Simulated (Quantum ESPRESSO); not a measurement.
A calculation with Quantum ESPRESSO 7.5 of PrS (native input, structure typed inline):

File pw.in:

```
&CONTROL
  calculation = 'scf'
  prefix = 'pwscf'
  outdir = './tmp'
  pseudo_dir = './pseudo'
  tprnfor = .true.
  tstress = .true.
  disk_io = 'low'
/
&SYSTEM
  ibrav = 0
  nat = 2
  ntyp = 2
  ecutwfc = 55
  ecutrho = 440
  nbnd = 19
  occupations = 'smearing'
  smearing = 'fd'
  degauss = 0.00367493
  nspin = 2
  starting_magnetization(1) = 0.1538
  starting_magnetization(2) = 0
/
&ELECTRONS
  conv_thr = 4d-10
  electron_maxstep = 120
  mixing_beta = 0.3
/
ATOMIC_SPECIES
Pr   140.9077 Pr.paw.z_13.atompaw.wentzcovitch.v1.2.upf
S     32.0600 s_pbe_v1.4.uspp.F.UPF
CELL_PARAMETERS angstrom
   0.0000000000    2.8666000000    2.8666000000
   2.8666000000    0.0000000000    2.8666000000
   2.8666000000    2.8666000000    0.0000000000
ATOMIC_POSITIONS crystal
Pr     0.0000000000    0.0000000000    0.0000000000
S      0.5000000000    0.5000000000    0.5000000000
K_POINTS automatic
8 8 8 0 0 0
```

The input pp_density.in:

```
&INPUTPP
  prefix = 'pwscf'
  outdir = './tmp'
  filplot = 'density.dat'
  plot_num = 0
/
&PLOT
  nfile = 1
  filepp(1) = 'density.dat'
  iflag = 3
  output_format = 6
  fileout = 'density.cube'
/
```

File pp_potential.in:

```
&INPUTPP
  prefix = 'pwscf'
  outdir = './tmp'
  filplot = 'potential.dat'
  plot_num = 11
/
&PLOT
  nfile = 1
  filepp(1) = 'potential.dat'
  iflag = 3
  output_format = 6
  fileout = 'potential.cube'
/
```

The input pp_spin.in:

```
&INPUTPP
  prefix = 'pwscf'
  outdir = './tmp'
  filplot = 'spin.dat'
  plot_num = 6
/
&PLOT
  nfile = 1
  filepp(1) = 'spin.dat'
  iflag = 3
  output_format = 6
  fileout = 'spin.cube'
/
```

Potentials or basis: SSSP 1.3 efficiency PBE.

Launch:

```bash
$ OMP_NUM_THREADS=1 pw.x -in pw.in > pw.out
$ OMP_NUM_THREADS=1 pp.x -in pp_density.in > pp_density.out
$ OMP_NUM_THREADS=1 pp.x -in pp_potential.in > pp_potential.out
$ OMP_NUM_THREADS=1 pp.x -in pp_spin.in > pp_spin.out
```

**Question.** Write the same calculation in another form: ASE script, structure from a POSCAR.

**Answer.** As run:

File run.py:

```python
import numpy as np
from ase.calculators.espresso import Espresso, EspressoProfile
from ase.io import read

atoms = read('POSCAR')
atoms.set_initial_magnetic_moments([2.0, 0.0])

input_data = {
    'control': {'calculation': 'scf', 'prefix': 'pwscf', 'outdir': './tmp', 'tprnfor': True, 'tstress': True, 'disk_io': 'nowf'},
    'system': {'ecutwfc': 55.0, 'ecutrho': 440.0, 'nbnd': 19, 'occupations': 'smearing', 'smearing': 'fd', 'degauss': 0.00367493, 'nspin': 2},
    'electrons': {'conv_thr': 4e-10, 'electron_maxstep': 120, 'mixing_beta': 0.3},
}
pseudopotentials = {'S': 's_pbe_v1.4.uspp.F.UPF', 'Pr': 'Pr.paw.z_13.atompaw.wentzcovitch.v1.2.upf'}
profile = EspressoProfile(command='pw.x', pseudo_dir='pseudo')
dft = Espresso(profile=profile, input_data=input_data, pseudopotentials=pseudopotentials, kpts=(8, 8, 8), koffset=(0, 0, 0))
atoms.calc = dft

print(f'energy {atoms.get_potential_energy():.8f} eV')
print('forces (eV/A)')
print(np.round(atoms.get_forces(), 6))
print('stress (eV/A^3, Voigt)')
print(np.round(atoms.get_stress(), 8))
print(f'Fermi level {dft.get_fermi_level():.4f} eV')
```

Contents of POSCAR:

```
PrS
1.0
    0.0000000000      2.8666000000      2.8666000000
    2.8666000000      0.0000000000      2.8666000000
    2.8666000000      2.8666000000      0.0000000000
Pr S
1 1
Direct
    0.0000000000      0.0000000000      0.0000000000
    0.5000000000      0.5000000000      0.5000000000
```

Potentials or basis: SSSP 1.3 efficiency PBE.

Run with:

```console
$ OMP_NUM_THREADS=1 python run.py
```

Both were run:

|  | native input, structure typed inline | ASE script, structure from a POSCAR |
| --- | --- | --- |
| Pressure | 1.6 GPa | 1.6 GPa |
| Band gap on the k mesh | none (metal or under the smearing width) | none (metal or under the smearing width) |
| Net moment | 2.49 μB per cell | 2.49 μB per cell |
| Absolute moment | 2.56 μB per cell | 2.56 μB per cell |
| Site moments | Pr +2.20; S -0.03 μB | Pr +2.20; S -0.03 μB |
| Valence electrons inside the program's atomic spheres | Pr 10.03; S 5.37 | Pr 10.03; S 5.37 |

Keys that steer only the numerical path or the files written may differ.

Caveat: the magnetic or orbital state may not be the lowest; spin-orbit coupling is left out, which moves the levels of the heavy elements; without U or exact exchange the f levels are misplaced, which can close gaps and shift moments and volumes.

Timing: of two timed runs behind this (PBE single point; inputs of 2 atoms), the shorter needed 2.3 min of wall time and the longer 2.4 min, on one thread of Intel Xeon Platinum 8488C (Sapphire Rapids). The hosts were shared, so the times are rough.
